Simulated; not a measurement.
**MnSe: a single-point run**

The task is a single-point run on MnSe. The structure is shown as the input types it.

Method: Kohn-Sham DFT, with the functional, basis and potentials that each input names (as first typed).

### Step 1. The system as given

Symmetry: P6_3/mmc, No. 194, hexagonal system. Conventional cell: a = 3.859 Å, b = 3.859 Å, c = 5.972 Å, α = 90.00°, β = 90.00°, γ = 120.00°. Around Mn (site symmetry -3m) lie 6 Se at 2.68 Å and 2 Mn at 2.99 Å. Se (site symmetry -6m2) is surrounded by 6 Mn at 2.68 Å.

Coordinates:

```cif
data_structure
_symmetry_space_group_name_H-M 'P6_3/mmc'
_symmetry_Int_Tables_number 194
_cell_length_a 3.8594
_cell_length_b 3.8594
_cell_length_c 5.9724
_cell_angle_alpha 90.000
_cell_angle_beta 90.000
_cell_angle_gamma 120.000
_cell_volume 77.04
loop_
_atom_site_label
_atom_site_type_symbol
_atom_site_symmetry_multiplicity
_atom_site_Wyckoff_symbol
_atom_site_fract_x
_atom_site_fract_y
_atom_site_fract_z
_atom_site_occupancy
Mn1 Mn 2 a 0.00000 0.00000 0.00000 1
Se1 Se 2 d 0.66667 0.33333 0.25000 1
```

### Step 2. Input and run

Input file input.yaml:

```yaml
crystal:
  lattice:
    - [3.8593697997, 0.0, 0.0]
    - [-1.9296848998, 3.3423122891, 0.0]
    - [0.0, 0.0, 5.972411]
  atoms:
    - { symbol: Mn, position: [0.0, 0.0, 0.0], spin: 4.0 }
    - { symbol: Mn, position: [0.0, 0.0, 0.5], spin: 4.0 }
    - { symbol: Se, position: [0.6666666667, 0.3333333333, 0.25] }
    - { symbol: Se, position: [0.3333333333, 0.6666666667, 0.75] }
magnetization:
  spin_polarized: true
  magnetic_field: 1000
kpoints:
  mp_grid: { grid: [10, 10, 6] }
scf:
  occupations: { method: fermi_dirac, width: 0.05 }
  convergence: { dr2_threshold: 1.0e-10 }
  lower_state_search: "off"
  max_iter: 50
hamiltonian:
  xc: pbe
  pseudopotentials: { kind: all_electron, lapw: { basis_error: 0.001 } }
  hubbard: { sites: [{ species: Mn, l: d, u_eff: 40.0 }] }
output:
  forces: true
  stress: true
  eigenvalues: false
```

Launch:

```sh
> dft run input.yaml --threads 2 --pin off --max-ram 6144MiB --backend cpu --events-out ev --progress --plain --runs-dir out
```

What happens when this is run?

The run converged and reported no error. It gives a pressure of 26 GPa, which is large; a structure far from rest gives such values too, whatever the setting.

In the input, hamiltonian.hubbard.sites is [{species: Mn, l: d, u_eff: 40.0}]. A U of this value distorts the shell's occupations and the levels near the Fermi energy.

The test: delete hamiltonian.hubbard.sites.

Cost: of two timed runs behind this (inputs of 4 atoms), the shorter took 77 s of wall time and the longer 86 s, on 2 threads of Arm Neoverse V1. The hosts were shared, and the program was a development build.
